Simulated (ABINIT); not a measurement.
Wanted: the native input for an ABINIT 10.8.3 (patched build) run.

```
Task                : equation of state
Functional          : PBE
Potentials or basis : JTH PAW PBE v2.0
Cutoff              : 544 eV
k mesh              : 9 × 9 × 5
Occupations         : fermi-dirac, width 0.05 eV
Spin                : no spin polarisation
Fine-grid cutoff    : 1088.46 eV
```

The system is PtS2.

```
CELL_PARAMETERS angstrom
3.54320 0.00000 0.00000
-1.77160 3.06850 0.00000
0.00000 0.00000 5.03880
ATOMIC_POSITIONS crystal
Pt 0.00000 0.00000 0.00000
S 0.66667 0.33333 0.77300
S 0.33333 0.66667 0.22700
```

One way to write it, as run:

run.abi

```
# Datasets: one volume each
ndtset 7
getwfk -1
scalecart1 3*0.9795861087
scalecart2 3*0.9864848297
scalecart3 3*0.9932883884
scalecart4 3*1.0000000000
scalecart5 3*1.0066227096
scalecart6 3*1.0131594038
scalecart7 3*1.0196128224

# Pseudopotentials
pp_dirpath "./"
pseudos "Pt.GGA_PBE-JTH.xml, S.GGA_PBE-JTH.xml"

# Structure
acell 6.6956776048 6.6956776048 9.5219519968
rprim
     1.0000000000     0.0000000000     0.0000000000
    -0.5000000000     0.8660254038     0.0000000000
     0.0000000000     0.0000000000     1.0000000000
ntypat 2
znucl 78 16
natom 3
typat 1 2 2
xred
     0.0000000000     0.0000000000     0.0000000000
     0.6666666667     0.3333333333     0.7730000000
     0.3333333333     0.6666666667     0.2270000000

# Plane-wave basis
ecut 544.227725 eV
pawecutdg 40.0
pawxcdev 0

# k points
kptopt 1
ngkpt 9 9 5
nshiftk 1
shiftk 0.0 0.0 0.0

# Exchange and correlation
ixc 11

# Bands and occupations
nband 15
occopt 3
tsmear 0.05 eV

# SCF cycle
nstep 100
tolvrs 1.0e-9

# Output
iomode 3
prtwf 1
prtden 0
prteig 0
prtebands 0
enunit 1
```

Potentials or basis: JTH PAW PBE v2.0.

The run is started by

```sh
$ abinit run.abi > log 2>&1
```

It gave:

| Item | Value |
| --- | --- |
| Equilibrium volume | 19.83 Å³/atom (rough: see the caveat) |
| Bulk modulus at fixed shape and positions | 125 GPa (rough) |

Caveat: pressures at fixed basis lie under the slope of the energies; the minimum lies near or beyond the end of the volumes run; the cell was scaled at fixed shape and fractional positions, which overstates the stiffness of a crystal with free parameters, most of all of layers and chains; the atomic spheres overlap.

It took 7.1 min on 1 thread of Arm Neoverse V1, on a shared host, peak memory 0.17 GiB.
